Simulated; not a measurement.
# MoSe2: a line through a two-coordinate scan

Aim: follow the energy of MoSe₂ (P6_3/mmc, No. 194; 6 atoms in the cell) along one coordinate, shift of Se3 along [0 0 1], with the other held at c/a of the conventional cell at fixed volume = 3.543.

Method: DFT LDA+D3(BJ), scalar-relativistic, plane waves, PAW.

13 further runs of the same task are left out: 1 that didn't finish, 12 set aside as unsound or not needed.

**1. The structure to begin with**

The structure is hexagonal, space group P6_3/mmc (No. 194). Conventional cell: a = 3.204 Å, b = 3.204 Å, c = 12.164 Å, α = 90.00°, β = 90.00°, γ = 120.00°. Around Mo (site symmetry -6m2) lie 6 Se at 2.49 Å. Se (site symmetry 3m) has 3 Mo at 2.49 Å as nearest neighbours.

As a file:

```xyz
6
Lattice="3.2038 0.0000 0.0000 -1.6019 2.7746 0.0000 0.0000 0.0000 12.1637" Properties=species:S:1:pos:R:3 pbc="T T T"
Mo    1.6019    0.9249    3.0409
Mo    0.0000    1.8497    9.1228
Se    0.0000    1.8497    4.7038
Se    1.6019    0.9249   10.7856
Se    0.0000    1.8497    1.3781
Se    1.6019    0.9249    7.4599
```

It goes back to an entry of the Materials Project, which need not be the stable form.

This cell was relaxed beforehand with the same method: volume 18.02 Å³/atom, gap on the mesh 0.48 eV.

**2. Plan of the line**

Atoms count from 1 in the order of the input.

The energy is mapped over a free internal coordinate and the cell.

First coordinate, shift of Se3 along [0 0 1], its symmetry partners moved as symmetry demands (measured in the relaxed cell): 7 values from −0.298 Å. Second coordinate, c/a of the conventional cell at fixed volume: 7 values from 3.037 to 4.556.

Nothing else is relaxed (all other coordinates fixed). Energies count from the relaxed crystal. Points are written as (first, second).

**3. Point (−0.298 Å, 3.543)**

File input.yaml:

```yaml
crystal:
  lattice:
    - [3.2783694143, 0.0, 0.0]
    - [-1.6391847071, 2.8391511958, 0.0]
    - [0.0, 0.0, 11.6169020195]
  atoms:
    - { symbol: Mo, position: [0.6666666667, 0.3333333333, 0.25] }
    - { symbol: Mo, position: [0.3333333333, 0.6666666667, 0.75] }
    - { symbol: Se, position: [0.3333333333, 0.6666666667, 0.36220565] }
    - { symbol: Se, position: [0.6666666667, 0.3333333333, 0.86220565] }
    - { symbol: Se, position: [0.3333333333, 0.6666666667, 0.13779435] }
    - { symbol: Se, position: [0.6666666667, 0.3333333333, 0.63779435] }
basis:
  ecutwfc: 420
kpoints:
  mp_grid: { grid: [12, 12, 4] }
hamiltonian:
  xc: lda
  pseudopotentials: { kind: paw, paw: { folder: soft_1 } }
  dispersion: d3bj
scf:
  occupations: { method: gaussian, width: 0.05 }
output:
  forces: true
  stress: true
  eigenvalues: true
```

On the command line:

```
dft run input.yaml --threads 2 --pin off --max-ram 4096MiB --backend cpu --events-out ev --progress --plain --runs-dir out
```

The program printed (excerpt; [...] marks lines left out):

```text
Warning: <dir> the record states the generating functional pbe (its physics header spells it `PBE`), which answers neither for hamiltonian.xc's functional nor for the lda family's — results may be inconsistent (PPs are generated against a specific XC)
[...]
Warning: the engine holds no damping parameters fitted to this dispersion correction and functional, so the run takes those fitted to pbe (hamiltonian.dispersion, under Limitations)
Warning: RAYON_NUM_THREADS=2 ignored (pool sized by the plan → 2); use --threads N
[...]
Pseudopotentials: kind: paw
Pseudopotential: Mo, paw, valence charge 14, recommended cutoff 420 eV (normal), <dir>
Pseudopotential: Se, paw, valence charge 16, recommended cutoff 420 eV (normal), <dir>
Functional definition: SPW92
[...]
Crystal: 6 atoms, lattice volume = 108.128 Å³
Basis set: ecut = 420 eV, 2175 PW (Γ)
Bands: 56, of which v1, the nominal top of the filled ones, is band 46 counted from 1 (45 counted from 0)
Symmetry: 24 space group operations
Space group: P63/mmc (ITA 194), of the structure as read, at distance tolerance 4.8e-5 Å
k-points: 57 of 576
[...]
SCF iter   1: F=—  HF=-31222.157824 eV  |F-HF|=—  |Δ(HF+E_count)|=         —  Δρ=4.51e-2  dr2=3.45e0  ethr=3.10e-3  ⟨swp⟩=6.4  Hψ=11677  notcnv=0  defer=1
[...]
SCF iter   8: F=-31221.092857 eV  HF=-31221.092857 eV  |F-HF|=4.37e-11  |Δ(HF+E_count)|=   1.23e-7  Δρ=3.31e-6  dr2=5.40e-9  ethr=1.09e-10  ⟨swp⟩=11.8  Hψ=14629  notcnv=0
[...]
SCF converged after 8 iterations
Free energy (F): -31221.092857 eV
[...]
E sigma→0 (E₀):  -31221.092236 eV
Entropy (-TS):   -0.001242 eV (-0.207 meV/atom)
Fermi energy:    14.160538 eV
[...]
--- Forces (eV/Å), atoms counted from 1 ---
  atom   1  Mo     0.00000000    -0.00000000    -0.00000000
  atom   2  Mo     0.00000000     0.00000000     0.00000000
  atom   3  Se    -0.00000000    -0.00000000     8.51070145
  atom   4  Se     0.00000000     0.00000000     8.51070145
  atom   5  Se     0.00000000    -0.00000000    -8.51070145
  atom   6  Se    -0.00000000     0.00000000    -8.51070145
[...]
--- Stress (GPa, compression-positive) ---
       29.797486       0.000000       0.000000
        0.000000      29.797486       0.000000
        0.000000       0.000000      59.462331
  P = ⅓ Tr σ = 39.6858 GPa (396.858 kbar)
--- Band table (eV; the first three rows and the last of 57) ---
[...]
```

It took 19 s on 2 threads of Arm Neoverse N1, shared host; peak memory 0.53 GiB.

On the map this point reads 861 meV/atom.

**4. Grid point (−0.199 Å, 3.543)**

File input.yaml:

```yaml
crystal:
  lattice:
    - [3.2783694143, 0.0, 0.0]
    - [-1.6391847071, 2.8391511958, 0.0]
    - [0.0, 0.0, 11.6169020195]
  atoms:
    - { symbol: Mo, position: [0.6666666667, 0.3333333333, 0.25] }
    - { symbol: Mo, position: [0.3333333333, 0.6666666667, 0.75] }
    - { symbol: Se, position: [0.3333333333, 0.6666666667, 0.3703692723] }
    - { symbol: Se, position: [0.6666666667, 0.3333333333, 0.8703692723] }
    - { symbol: Se, position: [0.3333333333, 0.6666666667, 0.1296307277] }
    - { symbol: Se, position: [0.6666666667, 0.3333333333, 0.6296307277] }
basis:
  ecutwfc: 420
kpoints:
  mp_grid: { grid: [12, 12, 4] }
hamiltonian:
  xc: lda
  pseudopotentials: { kind: paw, paw: { folder: soft_1 } }
  dispersion: d3bj
scf:
  occupations: { method: gaussian, width: 0.05 }
output:
  forces: true
  stress: true
  eigenvalues: true
```

On the command line:

```
dft run input.yaml --threads 2 --pin off --max-ram 4096MiB --backend cpu --events-out ev --progress --plain --runs-dir out
```

The program printed (excerpt; [...] marks lines left out):

```text
[...]
SCF converged after 8 iterations
Free energy (F): -31223.743136 eV
[...]
E sigma→0 (E₀):  -31223.740736 eV
Entropy (-TS):   -0.004800 eV (-0.800 meV/atom)
Fermi energy:    14.373338 eV
[...]
--- Forces (eV/Å), atoms counted from 1 ---
  atom   1  Mo     0.00000000    -0.00000000    -0.00000000
  atom   2  Mo     0.00000000     0.00000000     0.00000000
  atom   3  Se    -0.00000000    -0.00000000     5.54089878
  atom   4  Se     0.00000000     0.00000000     5.54089878
  atom   5  Se     0.00000000    -0.00000000    -5.54089878
  atom   6  Se     0.00000000     0.00000000    -5.54089878
[...]
--- Stress (GPa, compression-positive) ---
       16.025081       0.000000      -0.000000
       -0.000000      16.025081      -0.000000
       -0.000000      -0.000000      41.879411
  P = ⅓ Tr σ = 24.6432 GPa (246.432 kbar)
--- Band table (eV; the first three rows and the last of 57) ---
[...]
```

Run time: 20 s. Hardware: 2 threads of Arm Neoverse N1, shared host; peak memory 0.54 GiB.

Energy on the map's scale: 419 meV/atom.

**5. Point (−0.099 Å, 3.543)**

File input.yaml:

```yaml
crystal:
  lattice:
    - [3.2783694143, 0.0, 0.0]
    - [-1.6391847071, 2.8391511958, 0.0]
    - [0.0, 0.0, 11.6169020195]
  atoms:
    - { symbol: Mo, position: [0.6666666667, 0.3333333333, 0.25] }
    - { symbol: Mo, position: [0.3333333333, 0.6666666667, 0.75] }
    - { symbol: Se, position: [0.3333333333, 0.6666666667, 0.3785411158] }
    - { symbol: Se, position: [0.6666666667, 0.3333333333, 0.8785411158] }
    - { symbol: Se, position: [0.3333333333, 0.6666666667, 0.1214588842] }
    - { symbol: Se, position: [0.6666666667, 0.3333333333, 0.6214588842] }
basis:
  ecutwfc: 420
kpoints:
  mp_grid: { grid: [12, 12, 4] }
hamiltonian:
  xc: lda
  pseudopotentials: { kind: paw, paw: { folder: soft_1 } }
  dispersion: d3bj
scf:
  occupations: { method: gaussian, width: 0.05 }
output:
  forces: true
  stress: true
  eigenvalues: true
```

On the command line:

```
dft run input.yaml --threads 2 --pin off --max-ram 4096MiB --backend cpu --events-out ev --progress --plain --runs-dir out
```

The program printed (excerpt; [...] marks lines left out):

```text
[...]
SCF converged after 9 iterations
Free energy (F): -31225.363915 eV
[...]
E sigma→0 (E₀):  -31225.363489 eV
Entropy (-TS):   -0.000852 eV (-0.142 meV/atom)
Fermi energy:    14.415143 eV
[...]
--- Forces (eV/Å), atoms counted from 1 ---
  atom   1  Mo     0.00000000    -0.00000000    -0.00000000
  atom   2  Mo    -0.00000000     0.00000000     0.00000000
  atom   3  Se    -0.00000000    -0.00000000     3.00209128
  atom   4  Se     0.00000000     0.00000000     3.00209128
  atom   5  Se     0.00000000    -0.00000000    -3.00209128
  atom   6  Se     0.00000000     0.00000000    -3.00209128
[...]
--- Stress (GPa, compression-positive) ---
        5.121257      -0.000000      -0.000000
        0.000000       5.121257      -0.000000
       -0.000000      -0.000000      26.024874
  P = ⅓ Tr σ = 12.0891 GPa (120.891 kbar)
--- Band table (eV; the first three rows and the last of 57) ---
[...]
```

Wall time 19 s (2 threads of Arm Neoverse N1, shared host); peak memory 0.53 GiB.

That is 149 meV/atom from the zero.

**6. Point (0.000 Å, 3.543)**

File input.yaml:

```yaml
crystal:
  lattice:
    - [3.2783694143, 0.0, 0.0]
    - [-1.6391847071, 2.8391511958, 0.0]
    - [0.0, 0.0, 11.6169020195]
  atoms:
    - { symbol: Mo, position: [0.6666666667, 0.3333333333, 0.25] }
    - { symbol: Mo, position: [0.3333333333, 0.6666666667, 0.75] }
    - { symbol: Se, position: [0.3333333333, 0.6666666667, 0.3867047381] }
    - { symbol: Se, position: [0.6666666667, 0.3333333333, 0.8867047381] }
    - { symbol: Se, position: [0.3333333333, 0.6666666667, 0.1132952619] }
    - { symbol: Se, position: [0.6666666667, 0.3333333333, 0.6132952619] }
basis:
  ecutwfc: 420
kpoints:
  mp_grid: { grid: [12, 12, 4] }
hamiltonian:
  xc: lda
  pseudopotentials: { kind: paw, paw: { folder: soft_1 } }
  dispersion: d3bj
scf:
  occupations: { method: gaussian, width: 0.05 }
output:
  forces: true
  stress: true
  eigenvalues: true
```

On the command line:

```
dft run input.yaml --threads 2 --pin off --max-ram 4096MiB --backend cpu --events-out ev --progress --plain --runs-dir out
```

The program printed (excerpt; [...] marks lines left out):

```text
[...]
SCF converged after 8 iterations
Free energy (F): -31226.056657 eV
[...]
E sigma→0 (E₀):  -31226.056657 eV
Entropy (-TS):   -0.000000 eV (-0.000 meV/atom)
Fermi energy:    14.580453 eV
[...]
--- Forces (eV/Å), atoms counted from 1 ---
  atom   1  Mo     0.00000000    -0.00000000    -0.00000000
  atom   2  Mo    -0.00000000     0.00000000     0.00000000
  atom   3  Se     0.00000000    -0.00000000     0.71299622
  atom   4  Se     0.00000000     0.00000000     0.71299622
  atom   5  Se    -0.00000000    -0.00000000    -0.71299622
  atom   6  Se    -0.00000000     0.00000000    -0.71299622
[...]
--- Stress (GPa, compression-positive) ---
       -2.458830      -0.000000       0.000000
        0.000000      -2.458830      -0.000000
        0.000000      -0.000000      10.452935
  P = ⅓ Tr σ = 1.8451 GPa (18.451 kbar)
--- Band table (eV; the first three rows and the last of 57) ---
[...]
```

It took 18 s on 2 threads of Arm Neoverse N1, shared host; peak memory 0.53 GiB.

That is 33 meV/atom from the zero.

(Part 1 of 2 ends here.)
